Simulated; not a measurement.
## MgZn3S4 from MgS and ZnS: a reaction energy, step by step

Computed with the Python package of the program (0.2.0).

Contents of `mgzn3s4_mgzn3s4_p_43m.xyz`:
```text
8
Lattice="5.45479947 0.0 0.0 0.0 5.45479947 0.0 0.0 0.0 5.45479947" Properties=species:S:1:pos:R:3 pbc="T T T"
Mg    2.72739974    2.72739974    2.72739974
Zn    0.00000000    0.00000000    2.72739974
Zn    0.00000000    2.72739974    0.00000000
Zn    2.72739974    0.00000000    0.00000000
S     4.12565434    4.12565434    1.32914513
S     4.12565434    1.32914513    4.12565434
S     1.32914513    4.12565434    4.12565434
S     1.32914513    1.32914513    1.32914513
```

Contents of `mgzn3s4_mgs_fm_3m.cif`:
```cif
data_MgS
_cell_length_a 3.679289
_cell_length_b 3.679289
_cell_length_c 3.679289
_cell_angle_alpha 60.00000
_cell_angle_beta 60.00000
_cell_angle_gamma 60.00000
_symmetry_space_group_name_H-M 'P 1'
_symmetry_Int_Tables_number 1
loop_
_symmetry_equiv_pos_as_xyz
'x, y, z'
loop_
_atom_site_label
_atom_site_type_symbol
_atom_site_fract_x
_atom_site_fract_y
_atom_site_fract_z
Mg1 Mg    0.000000    0.000000    0.000000
S2 S    0.500000    0.500000    0.500000
```

Contents of `mgzn3s4_zns_f_43m.cif`:
```cif
data_ZnS
_cell_length_a 3.821205
_cell_length_b 3.821205
_cell_length_c 3.821205
_cell_angle_alpha 60.00000
_cell_angle_beta 60.00000
_cell_angle_gamma 60.00000
_symmetry_space_group_name_H-M 'P 1'
_symmetry_Int_Tables_number 1
loop_
_symmetry_equiv_pos_as_xyz
'x, y, z'
loop_
_atom_site_label
_atom_site_type_symbol
_atom_site_fract_x
_atom_site_fract_y
_atom_site_fract_z
Zn1 Zn    0.250000    0.250000    0.250000
S2 S    0.000000    0.000000    0.000000
```

Typed at the interpreter:
```pycon
>>> from collections import Counter
>>> import warnings
>>> import dft as az
>>> from ase.io import read
>>> import numpy as np
>>> XC = 'lda'
>>> K_SPACING = 0.3
>>> SMEARING = 'fixed'
>>> def compute(name, crystal):
...     calc = (
...         crystal.calculation()
...         .functional(XC)
...         .basis(18 * az.Ha)
...         .kpoints(spacing=K_SPACING)
...         .occupations(SMEARING)
...         .stress()
...     )
...     calc = calc.relax(force_tolerance=0.01, cell=True)
...     return calc.run(threads=1)
...
>>> def counts(outcome):
...     return Counter(site.symbol for site in outcome.lattice.sites)
...
>>> def volume_per_atom(outcome):
...     return abs(np.linalg.det(outcome.lattice.cell_ang)) / len(outcome.lattice.sites)
...
>>> warnings.simplefilter('ignore', az.DeckWarning)
>>> phases = {}
>>> mgzn3s4_p_43m = az.Crystal.from_extxyz('mgzn3s4_mgzn3s4_p_43m.xyz')
>>> phases['MgZn3S4 P-43m'] = mgzn3s4_p_43m
>>> atoms = read('mgzn3s4_mgs_fm_3m.cif')
>>> mgs_fm_3m = az.Crystal.from_ase(atoms)
>>> phases['MgS Fm-3m'] = mgs_fm_3m
>>> atoms = read('mgzn3s4_zns_f_43m.cif')
>>> zns_f_43m = az.Crystal.from_ase(atoms)
>>> phases['ZnS F-43m'] = zns_f_43m
>>> done = {}
>>> for name, crystal in phases.items():
...     done[name] = compute(name, crystal)
...     print(f'{name}: {done[name].report["free_energy_ev"]:.4f} eV, {len(done[name].lattice.sites)} atoms')
...
MgZn3S4 P-43m: -15126.2261 eV, 8 atoms
MgS Fm-3m: -2774.1783 eV, 2 atoms
ZnS F-43m: -4117.4398 eV, 2 atoms
>>> # balance the reaction cell by cell
>>> elements = sorted(counts(done['MgZn3S4 P-43m']))
>>> matrix = np.array([[counts(done[name])[e] for name in ('MgS Fm-3m', 'ZnS F-43m')] for e in elements], float)
>>> x = np.linalg.lstsq(matrix, [counts(done['MgZn3S4 P-43m'])[e] for e in elements], rcond=None)[0]
>>> energy = done['MgZn3S4 P-43m'].report['free_energy_ev'] - sum(k * done[name].report['free_energy_ev'] for k, name in zip(x, ('MgS Fm-3m', 'ZnS F-43m')))
>>> n = len(done['MgZn3S4 P-43m'].lattice.sites)
>>> before = sum(k * len(done[name].lattice.sites) * volume_per_atom(done[name]) for k, name in zip(x, ('MgS Fm-3m', 'ZnS F-43m'))) / n
>>> print(f'{x[0]:.3f} cells of MgS Fm-3m + {x[1]:.3f} cells of ZnS F-43m -> 1 cell of MgZn3S4 P-43m')
1.000 cells of MgS Fm-3m + 3.000 cells of ZnS F-43m -> 1 cell of MgZn3S4 P-43m
>>> print(f'reaction energy {1000 * energy / n:+.1f} meV/atom ({96.4853 * energy / n:+.2f} kJ per mole of atoms)')
reaction energy +34.0 meV/atom (+3.28 kJ per mole of atoms)
>>> print(f'volume per atom {before:.3f} -> {volume_per_atom(done["MgZn3S4 P-43m"]):.3f} A^3')
volume per atom 18.147 -> 19.360 A^3
```

The reaction energy is +34.0 meV an atom, so the product lies above the reactants. The volume per atom goes from 18.147 to 19.360 Å³ (+6.7 %).

Notes:
- Absolute energies stand on the zero of these potentials, so only differences at equal settings mean something.
- The cells come from databases of deposited and of computed structures, and not all need be stable phases.
- The reactants and the product are the structures named, not necessarily the lowest of each compound, so sign and change of volume hang on that choice. A semilocal functional's error on such energies is often 0.05 to 0.1 eV an atom, and 0.1 to 0.3 eV against gases such as O2 or F2.
- Wall time of the script: 35 s on 1 thread of Arm Neoverse V2, on a shared host, peak memory 0.49 GiB.
